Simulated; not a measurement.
A relaxation computed with an electronic-structure code, from input to last step.

```yaml
crystal:
  lattice:
    - [1.3911234722, 0.8031655112, 4.7659340678]
    - [-1.3911234722, 0.8031655112, 4.7659340678]
    - [0.0, -1.6063310223, 4.7659340678]
  atoms:
    - { symbol: Ni, position: [0.0, 0.0, 0.0] }
    - { symbol: O, position: [0.601299029, 0.601299029, 0.601299029] }
    - { symbol: O, position: [0.398700971, 0.398700971, 0.398700971] }
basis:
  ecutwfc: 420
kpoints:
  mp_grid: { grid: [12, 12, 12] }
hamiltonian:
  xc: pbe
  dispersion: d3bj
scf:
  occupations: { method: gaussian, width: 0.02 }
output:
  forces: true
  stress: true
  eigenvalues: true
relax:
  adjacent_minimum: "off"
  f_tol: 0.01
  max_steps: 30
  cell: { stress_tol: 0.1, fix: [volume] }
```

```bash
dft run input.yaml --threads 1 --pin off --max-ram 2560MiB --backend cpu --events-out ev --progress --plain --runs-dir out
```

Level of theory: DFT PBE+D3(BJ), scalar-relativistic, plane waves, PAW.

The volume is held at 0.97 times that of the relaxed cell.

Of 7 frames 6 are shown, positions in Å and forces in eV/Å; the SCF threshold varies from step to step. Steps run on the plane waves of an earlier cell, with a Pulay correction in the pressure. The basis is chosen afresh for the last frame, the zero of the energies, and at times for earlier ones too; energy and pressure step there, also at an unchanged geometry. Spin polarisation was left out; whether the Ni atoms would carry moments isn't shown by this run.

```xyz
3
Lattice="1.3911 0.8032 4.7659 -1.3911 0.8032 4.7659 0.0000 -1.6063 4.7659" Properties=species:S:1:pos:R:3:forces:R:3 pbc="T T T" step=1 free_energy_over_end_meV_per_atom=4.75 pressure_GPa=5.78
Ni    0.0000    0.0000    0.0000    0.0000    0.0000    0.0000
O     0.0000    0.0000    8.5973    0.0000    0.0000   -0.4150
O     0.0000    0.0000    5.7005    0.0000    0.0000    0.4150
3
Lattice="1.3963 0.8061 4.7307 -1.3963 0.8061 4.7307 0.0000 -1.6123 4.7307" Properties=species:S:1:pos:R:3:forces:R:3 pbc="T T T" step=2 free_energy_over_end_meV_per_atom=1.50 pressure_GPa=3.66
Ni    0.0000    0.0000    0.0000    0.0000    0.0000    0.0000
O     0.0000    0.0000    8.5229    0.0000    0.0000   -0.2347
O     0.0000    0.0000    5.6693    0.0000    0.0000    0.2347
3
Lattice="1.4018 0.8093 4.6935 -1.4018 0.8093 4.6935 0.0000 -1.6187 4.6935" Properties=species:S:1:pos:R:3:forces:R:3 pbc="T T T" step=3 free_energy_over_end_meV_per_atom=0.11 pressure_GPa=1.31
Ni    0.0000    0.0000    0.0000    0.0000    0.0000    0.0000
O     0.0000    0.0000    8.4427    0.0000    0.0000   -0.0210
O     0.0000    0.0000    5.6377    0.0000    0.0000    0.0210
3
Lattice="1.4018 0.8093 4.6937 -1.4018 0.8093 4.6937 0.0000 -1.6186 4.6937" Properties=species:S:1:pos:R:3:forces:R:3 pbc="T T T" step=4 free_energy_over_end_meV_per_atom=0.10 pressure_GPa=1.20
Ni    0.0000    0.0000    0.0000    0.0000    0.0000    0.0000
O     0.0000    0.0000    8.4422    0.0000    0.0000   -0.0042
O     0.0000    0.0000    5.6388    0.0000    0.0000    0.0042
3
Lattice="1.4018 0.8093 4.6937 -1.4018 0.8093 4.6937 0.0000 -1.6186 4.6937" Properties=species:S:1:pos:R:3:forces:R:3 pbc="T T T" step=5 free_energy_over_end_meV_per_atom=0.00 pressure_GPa=1.22
Ni    0.0000    0.0000    0.0000    0.0000    0.0000    0.0000
O     0.0000    0.0000    8.4422    0.0000    0.0000   -0.0044
O     0.0000    0.0000    5.6388    0.0000    0.0000    0.0044
3
Lattice="1.4023 0.8096 4.6904 -1.4023 0.8096 4.6904 0.0000 -1.6192 4.6904" Properties=species:S:1:pos:R:3:forces:R:3 pbc="T T T" step=7 free_energy_over_end_meV_per_atom=0.00 pressure_GPa=1.11
Ni    0.0000    0.0000    0.0000    0.0000    0.0000    0.0000
O     0.0000    0.0000    8.4358    0.0000    0.0000    0.0000
O     0.0000    0.0000    5.6353    0.0000    0.0000    0.0000
```

Time: 2.1 min on 1 thread of Intel(R) Xeon(R) Processor @ 2.50GHz (Skylake/Cascade Lake) (shared host), peak memory 0.42 GiB.